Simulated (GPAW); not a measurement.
Runs of GPAW 26.7.0 on MgSi. Symmetry: P4/mmm, No. 123, tetragonal system. Conventional cell: a = 2.908 Å, b = 2.908 Å, c = 4.103 Å, α = 90.00°, β = 90.00°, γ = 90.00°. Si (site symmetry 4/mmm) has 8 Mg at 2.90 Å and 4 Si at 2.91 Å as nearest neighbours. Mg (site symmetry 4/mmm) has 8 Si at 2.90 Å and 4 Mg at 2.91 Å as nearest neighbours. The cell comes from a database or a generator and needn't be the stable form of this composition.

| task | level | cell | smearing | eigensolver | optimizer | fmax | max steps | convergence | gap on the mesh (eV) | pressure (GPa) | relaxed volume (Å³/atom) |
| --- | --- | --- | --- | --- | --- | --- | --- | --- | --- | --- | --- |
| relaxation of cell and atoms | BLYP | relaxed | fermi-dirac 0.05 eV | davidson | BFGS | 0.02 eV/Å | 60 | density=1e-05 forces=0.0001 | none | 0.0 | 18.54 |
| relaxation of cell and atoms | BLYP+D3(BJ) | relaxed | fermi-dirac 0.05 eV | davidson | BFGS | 0.02 eV/Å | 60 | density=1e-05 forces=0.0001 | none | -0.1 | (a) |
| single point | PBEsol | as given | gaussian 0.05 eV | - | - | - | - | - | none | -1.4 | - |
| relaxation of cell and atoms | BLYP+D4 | relaxed | fermi-dirac 0.05 eV | davidson | BFGS | 0.02 eV/Å | 60 | density=1e-05 forces=0.0001 | none | 0.0 | 17.34 |
| single point | PBEsol | as given | gaussian 0.1 eV | - | - | - | - | - | none | -1.4 | - |

Alike in all rows: potentials or basis PAW data sets generated in the run's folder for this functional, pw; no spin polarisation; k mesh 9 × 9 × 7; cutoff (eV) 800.

Q: Fill in the values left out.

A: (a) 16.32.

Caveats: the real-space grid changes only in steps as the cell moves (some runs); pairwise dispersion overbinds metals, which lowers pressure and volume (some runs).

A k mesh can miss the band edges.

A gap of «none» marks a metal or a gap under the smearing width.

Not every run made on this cell is shown here.

Wall-clock times with 2 atoms in the input: PBEsol single point (2 runs), 21 to 22 s each; BLYP+D3(BJ) cell relaxation, 2.3 min; BLYP+D4 cell relaxation, 2.4 min; BLYP cell relaxation, 2.5 min. They ran on one thread of Arm Neoverse V1. Each time covers all that its run computed. The hosts were shared with other jobs, which can slow a run.
